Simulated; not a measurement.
## HfN (Fm-3m), tetragonal deformation path

Level of theory: DFT PBE, scalar-relativistic, plane waves, PAW. Cutoff 420 eV, Γ-centred 20×20×20 k-points, Gaussian smearing of 0.1 eV. Spin–orbit coupling is left out, which can shift energies with elements as heavy as these. No spin polarisation. Energies are free energies at this smearing, counted from the undisturbed cell; pressure is positive in compression.

Reference structure (as given, not relaxed at this level; it stands at 5.4 GPa):

```
Hf N
1.0
     0.00000    2.25900    2.25900
     2.25900    0.00000    2.25900
     2.25900    2.25900    0.00000
Hf N
1 1
Direct
  0.00000 0.00000 0.00000
  0.50000 0.50000 0.50000
```

At fixed volume and fractional coordinates, lengths along (0.000, 0.000, 1.000) are scaled against those across it; ρ is that ratio over its starting value. The cell is metallic on the mesh throughout.

**Question.** Over the sampled range (0.650 to 1.500), is the undisturbed cell the lowest point?

**Answer.** Yes, every other sampled point lies higher.

The scan:

| ρ | ΔE (meV/atom) |
| --- | --- |
| 0.650 | 3604.9 |
| 0.707 | 2201.7 |
| 0.780 | 1007.6 |
| 0.850 | 388.9 |
| 0.920 | 91.7 |
| 0.960 | 20.8 |
| 1.000 | 0.0 |
| 1.050 | 27.2 |
| 1.100 | 101.6 |
| 1.200 | 324.6 |
| 1.300 | 610.1 |
| 1.414 | 1020.2 |
| 1.500 | 1393.8 |

Cost: 13 runs of about 5.3 core-minutes in all, on AMD EPYC (Zen 3) (shared hosts).